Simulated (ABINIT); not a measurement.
# TaC (Fm-3m) in ABINIT: phonons with LDA

Aim: the phonons of TaC with LDA.

Everything below comes from runs of ABINIT 10.8.3 (patched build). Logs are shortened: lines on timing, memory, paths and dates and some standing lists are left out, and cuts for length are marked. The log counts tension as positive stress, the text compression.

## (1) The structure

Symmetry: Fm-3m, No. 225, cubic system. The conventional cell has a = 4.446 Å, b = 4.446 Å, c = 4.446 Å, α = 90.00°, β = 90.00°, γ = 90.00°. Ta (site symmetry m-3m) has 6 C at 2.22 Å as nearest neighbours. Around C (site symmetry m-3m) lie 6 Ta at 2.22 Å.

## (2) Phonons, LDA

The input, run.abi:

```
ndtset 2

pp_dirpath "./"
pseudos "Ta.LDA_PW-JTH.xml, C.LDA_PW-JTH.xml"

acell 3*1.0
rprim
     0.0000000000     4.2008611750     4.2008611750
     4.2008611750     0.0000000000     4.2008611750
     4.2008611750     4.2008611750     0.0000000000
ntypat 2
znucl 73 6
natom 2
typat 1 2
xred
            0.0            0.0            0.0
            1/2            1/2            1/2

ecut 408.170794 eV
pawecutdg 30.0

ngkpt 8 8 8
nshiftk 1
shiftk 0.0 0.0 0.0

ixc 7

nband 16
occopt 3
tsmear 0.05 eV

nstep 80
diemac 50.0
npulayit 12

prteig 0
prtebands 0
prtwf 0
prtden 0
prtpot 0

kptopt1 1
tolvrs1 1.0e-15
prtwf1 1
tolwfr1 1.0e-17
nbdbuf1 3

rfphon2 1
rfatpol2 1 2
rfdir2 1 1 1
getwfk2 1
kptopt2 2
nqpt2 1
qpt2 0.0 0.0 0.0
tolvrs2 1.0e-6
```

The input, mrgddb.in:

```
merged_DDB
TaC
2
runo_DS1_DDB
runo_DS2_DDB
```

The input, anaddb.abi:

```
ddb_filepath "merged_DDB"
output_file "anaddb.abo"
outdata_prefix "ana"
asr 2
chneut 0
dipdip 0
dieflag 0
enunit 0
eivec 1
nph1l 1
qph1l 0.0 0.0 0.0 1.0
```

Potentials or basis: JTH PAW LDA v2.0.

Started as:

```
> abinit run.abi > log 2>&1
> mrgddb < mrgddb.in > mrgddb.log 2>&1
> anaddb anaddb.abi > anaddb.log 2>&1
```

run.abo:

```text
.Version 10.8.3 of ABINIT
 DATASET    1 : space group Fm -3 m (#225); Bravais cF (face-center cubic)
================================================================================
 Values of the parameters that define the memory need for DATASET  1.
     intxc =       0    ionmov =       0      iscf =      17    lmnmax =      18
     lnmax =       6     mgfft =      24  mpssoang =       3    mqgrid =    3001
     natom =       2  nloc_mem =       2    nspden =       1   nspinor =       1
    nsppol =       1      nsym =      48    n1xccc =       1    ntypat =       2
    occopt =       3   xclevel =       1
       mpw =         428          nfft =       13824          nkpt =          29
 PAW method is used; the additional fine FFT grid is defined by:
   mgfftf=        30    nfftf =     27000
================================================================================
================================================================================

 DATASET    2 : space group Fm -3 m (#225); Bravais cF (face-center cubic)
================================================================================
 Values of the parameters that define the memory need for DATASET  2 (RF).
     intxc =       0      iscf =       7    lmnmax =      18     lnmax =       6
     mgfft =      24  mpssoang =       3    mqgrid =    3001     natom =       2
  nloc_mem =       2    nspden =       1   nspinor =       1    nsppol =       1
      nsym =      48    n1xccc =       1    ntypat =       2    occopt =       3
   xclevel =       1
      nfft =       13824          nkpt =         260
================================================================================
================================================================================

--------------------------------------------------------------------------------
------------- Echo of variables that govern the present computation ------------
--------------------------------------------------------------------------------
 -outvars: echo values of preprocessed input variables --------
            acell      1.0000000000E+00  1.0000000000E+00  1.0000000000E+00 Bohr
              amu      1.80947900E+02  1.20110000E+01
           diemac      5.00000000E+01
             ecut      1.50000000E+01 Hartree
           getwfk1          0
           getwfk2          1
             iscf1         17
             iscf2          7
                       outvar_i_n : Printing only first  50 k-points.
              ixc           7
           jdtset        1    2
                       outvar_i_n : Printing only first  50 k-points.
           kptopt1          1
           kptopt2          2
         kptrlatt        8    0    0      0    8    0      0    0    8
          kptrlen      4.75273188E+01
            natom           2
            nband1         16
            nband2         16
           nbdbuf1          3
           nbdbuf2          2
           ndtset           2
            ngfft          24      24      24
          ngfftdg          30      30      30
             nkpt1         29
             nkpt2        260
         npulayit          12
             nqpt1          0
             nqpt2          1
            nstep          80
             nsym          48
           ntypat           2
                       prtocc : prtvol=0, do not print more k-points.
           occopt           3
        optdriver1          0
        optdriver2          1
        pawecutdg      3.00000000E+01 Hartree
           prtden           0
        prtebands           0
           prteig           0
            prtwf1          1
            prtwf2          0
           rfphon1          0
           rfphon2          1
            rprim      0.0000000000E+00  4.2008611750E+00  4.2008611750E+00
                       4.2008611750E+00  0.0000000000E+00  4.2008611750E+00
                       4.2008611750E+00  4.2008611750E+00  0.0000000000E+00
          spgroup         225
           tolvrs1     1.00000000E-15
           tolvrs2     1.00000000E-06
           tolwfr1     1.00000000E-17
           tolwfr2     0.00000000E+00
           tsmear      1.83746611E-03 Hartree
            typat      1  2
[... 278 lines left out ...]

 ==>  initialize data related to q vector <==

 The list of irreducible perturbations for this q vector is:
    1)    idir= 1    ipert=   1
    2)    idir= 1    ipert=   2

================================================================================

 The perturbation idir=   2  ipert=   1 is
 symmetric of a previously calculated perturbation.
 So, its SCF calculation is not needed.
[... 9 lines left out ...]
 The perturbation idir=   3  ipert=   2 is
 symmetric of a previously calculated perturbation.
 So, its SCF calculation is not needed.

--------------------------------------------------------------------------------
 Perturbation wavevector (in red.coord.)   0.000000  0.000000  0.000000
 Perturbation : displacement of atom   1   along direction   1
 Found     4 symmetries that leave the perturbation invariant.
 symkpt : the number of k-points, thanks to the symmetries,
 is reduced to    95 .

--------------------------------------------------------------------------------

--------------------------------------------------------------------------------

 dfpt_looppert : total number of electrons, from k and k+q
  fully or partially occupied states are    1.700000E+01 and    1.700000E+01.
 Initialisation of the first-order wave-functions :
  ireadwf=   0

--- !BeginCycle
iteration_state: {dtset: 2, }
solver: {iscf: 7, nstep: 80, nline: 4, wfoptalg: 10, }
tolerances: {tolvrs: 1.00E-06, }
...

     iter   2DEtotal(Ha)        deltaE(Ha) residm    vres2
-ETOT  1   471.00782248562      9.669E+02 7.275E+00 1.019E+06
 ETOT  2   12.272311243760     -4.587E+02 2.134E+00 2.071E+04
 ETOT  3   5.1028581660820     -7.169E+00 6.924E-02 7.696E+02
 ETOT  4   4.8257842578504     -2.771E-01 4.253E-03 1.319E+01
 ETOT  5   4.8199947900044     -5.789E-03 4.966E-05 5.845E-02
 ETOT  6   4.8199188617400     -7.593E-05 3.494E-06 9.589E-04
 ETOT  7   4.8199170435157     -1.818E-06 7.134E-08 5.670E-04
 ETOT  8   4.8199166655542     -3.780E-07 3.635E-09 2.858E-05
 ETOT  9   4.8199166447924     -2.076E-08 1.122E-10 4.362E-07

 At SCF step    9       vres2   =  4.36E-07 < tolvrs=  1.00E-06 =>converged.
================================================================================

 ----iterations are completed or convergence reached----

 Mean square residual over all n,k,spin=   10.159E-12; max=  11.220E-11

 2DEtotal=    0.4819916645E+01 Ha. Also 2DEtotal=    0.131156613495E+03 eV
    (2DErelax=    5.0074240543E+02 Ha. 2DEnonrelax=   -4.9592248879E+02 Ha)
    (  non-var. 2DEtotal :    4.8198939914E+00 Ha)

--------------------------------------------------------------------------------
 Perturbation wavevector (in red.coord.)   0.000000  0.000000  0.000000
 Perturbation : displacement of atom   2   along direction   1
 Found     4 symmetries that leave the perturbation invariant.
 symkpt : the number of k-points, thanks to the symmetries,
 is reduced to    95 .

--------------------------------------------------------------------------------

--------------------------------------------------------------------------------

 dfpt_looppert : total number of electrons, from k and k+q
  fully or partially occupied states are    1.700000E+01 and    1.700000E+01.
 Initialisation of the first-order wave-functions :
  ireadwf=   0

--- !BeginCycle
iteration_state: {dtset: 2, }
solver: {iscf: 7, nstep: 80, nline: 4, wfoptalg: 10, }
tolerances: {tolvrs: 1.00E-06, }
...

     iter   2DEtotal(Ha)        deltaE(Ha) residm    vres2
-ETOT  1   46.927034116346     -1.510E+02 4.069E+00 9.944E+04
 ETOT  2   6.0535912119840     -4.087E+01 3.439E-01 4.048E+03
 ETOT  3   4.4685970722798     -1.585E+00 1.038E-02 2.412E+01
 ETOT  4   4.4603406853446     -8.256E-03 3.568E-04 5.333E-01
 ETOT  5   4.4601110041022     -2.297E-04 6.594E-06 3.870E-03
 ETOT  6   4.4601102990653     -7.050E-07 2.213E-07 6.880E-05
 ETOT  7   4.4601102609925     -3.807E-08 6.135E-09 4.304E-06
 ETOT  8   4.4601102596347     -1.358E-09 4.264E-10 3.005E-07

 At SCF step    8       vres2   =  3.01E-07 < tolvrs=  1.00E-06 =>converged.
================================================================================

 ----iterations are completed or convergence reached----

 Mean square residual over all n,k,spin=   15.284E-13; max=  42.636E-11

 2DEtotal=    0.4460110260E+01 Ha. Also 2DEtotal=    0.121365782975E+03 eV
    (2DErelax=   -1.9343516498E+02 Ha. 2DEnonrelax=    1.9789527524E+02 Ha)
    (  non-var. 2DEtotal :    4.4599798605E+00 Ha)

================================================================================

 ---- first-order wavefunction calculations are completed ----

 ==> Compute Derivative Database <==

  Dynamical matrix, in cartesian coordinates,
   if specified in the inputs, asr has been imposed
     j1       j2             matrix element
  dir pert dir pert     real part    imaginary part

   1    1   1    1         0.1281844619         0.0000000000
   1    1   1    2        -0.1281844619         0.0000000000

   2    1   2    1         0.1281844619         0.0000000000
   2    1   2    2        -0.1281844619         0.0000000000
[... 10 lines left out ...]
   3    2   3    1        -0.1281771858         0.0000000000
   3    2   3    2         0.1281771858         0.0000000000

  Phonon wavevector (reduced coordinates) :  0.00000  0.00000  0.00000
 Phonon energies in Hartree :
  -1.702679E-08 -1.697297E-08 -1.681059E-08  2.498574E-03  2.498574E-03
   2.498574E-03
 Phonon frequencies in cm-1    :
  -3.736947E-03 -3.725137E-03 -3.689498E-03  5.483735E+02  5.483735E+02
   5.483735E+02

== END DATASET(S) ==============================================================
================================================================================

 -outvars: echo values of variables after computation  --------
            acell      1.0000000000E+00  1.0000000000E+00  1.0000000000E+00 Bohr
           etotal1    -6.5059677190E+01
           etotal2     4.4601102596E+00
            fcart1    -0.0000000000E+00 -0.0000000000E+00 -0.0000000000E+00
                      -0.0000000000E+00 -0.0000000000E+00 -0.0000000000E+00
            fcart2     0.0000000000E+00  0.0000000000E+00  0.0000000000E+00
                       0.0000000000E+00  0.0000000000E+00  0.0000000000E+00
            rprim      0.0000000000E+00  4.2008611750E+00  4.2008611750E+00
                       4.2008611750E+00  0.0000000000E+00  4.2008611750E+00
                       4.2008611750E+00  4.2008611750E+00  0.0000000000E+00
           strten1     3.3379345536E-04  3.3379345536E-04  3.3379345536E-04
                       0.0000000000E+00  0.0000000000E+00  0.0000000000E+00
           strten2     0.0000000000E+00  0.0000000000E+00  0.0000000000E+00
                       0.0000000000E+00  0.0000000000E+00  0.0000000000E+00
           xangst      0.0000000000E+00  0.0000000000E+00  0.0000000000E+00
                       2.2229999985E+00  2.2229999985E+00  2.2229999985E+00
             xred      0.0000000000E+00  0.0000000000E+00  0.0000000000E+00
                       5.0000000000E-01  5.0000000000E-01  5.0000000000E-01
 Calculation completed.
```

Run time: 34 s. Hardware: 1 thread of Intel Xeon 6975P-C (Granite Rapids), shared host; peak memory 0.19 GiB.

These settings aren't checked as converged (typed here: diemac = 50; npulayit = 12): the numbers below hold their error.

What came out:

- Free energy: -1770.3640 eV
- Band gap on the k mesh: none (metal or under the smearing width)
- Highest phonon frequency at Γ: 548 cm⁻¹

Caveat: the mesh is coarse for a metal's response.
